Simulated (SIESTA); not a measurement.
LiHF2 under changes of volume

One of the cells (8.301 Å³/atom); the others are scaled copies at fixed shape and fractional positions:

```
CELL_PARAMETERS angstrom
1.47670 0.85257 4.39561
-1.47670 0.85257 4.39561
0.00000 -1.70515 4.39561
ATOMIC_POSITIONS crystal
F 0.58670 0.58670 0.58670
F 0.41330 0.41330 0.41330
Li 0.00000 0.00000 0.00000
H 0.50000 0.50000 0.50000
```

The cell comes from a database or a generator and needn't be the stable form of this composition.

```yaml
Program: SIESTA 5.4.2
Functional: PBE
Potentials_or_basis: PseudoDojo 0.4 standard (PBE files)
Basis: DZP (energy shift 0.003 Ry; two zetas on semicore shells)
Grid_cutoff: 800 Ry
Energy_shift: 0.003 Ry
k_mesh: 11 × 11 × 11
Occupations: fermi-dirac, width 0.05 eV
Spin: no spin polarisation
```

```tsv
volume (Å³/atom)	energy over the lowest point (meV/atom)	pressure (GPa)	gap on the mesh (eV)	largest force (eV/Å)
7.650	32.39	11.1	8.81	0.636
7.813	22.27	8.9	8.68	0.477
7.976	14.27	6.9	8.55	0.343
8.301	?	?	?	?
8.464	1.29	2.0	8.21	0.044
8.627	0.00	0.6	8.10	0.167
```

Task: What does the run at 8.301 Å³/atom give?

Result: Energy over the lowest point 4.01 meV/atom; pressure 3.4 GPa; gap on the mesh 8.32 eV; largest force 0.077 eV/Å.

Worked out: A Birch-Murnaghan fit of order 3 (a polynomial in V^(-2/3)) to the other rows has its minimum at 8.71 Å³/atom, just outside them, with B0 = V·E''(V) = 64 GPa and B' = 4.5 at fixed shape and positions, which overstates the stiffness. It gives 3.99 meV/atom at 8.301 Å³/atom, against the run's 4.01, and -dE/dV = 3.4 GPa, against 3.4. A straight line through the other rows of the gap, of slope -5.88 eV per unit of ln V, gives 8.32 eV, against the run's 8.32.

Energies are extrapolated to zero smearing.

Caveats: an odd mesh through Γ misses points on the zone boundary, where band edges often lie; the basis of atomic orbitals isn't converged, which shifts pressures, moduli and gaps.

Timing: 6 timed runs behind this (PBE single point; inputs of 4 atoms) took 1.7 to 2.4 min of wall time each (median 2.1 min), on one thread of Arm Neoverse V2. Launch command of the longest: `siesta LiHF2.fdf > LiHF2.out 2>&1`. The hosts were shared, so the times are rough.
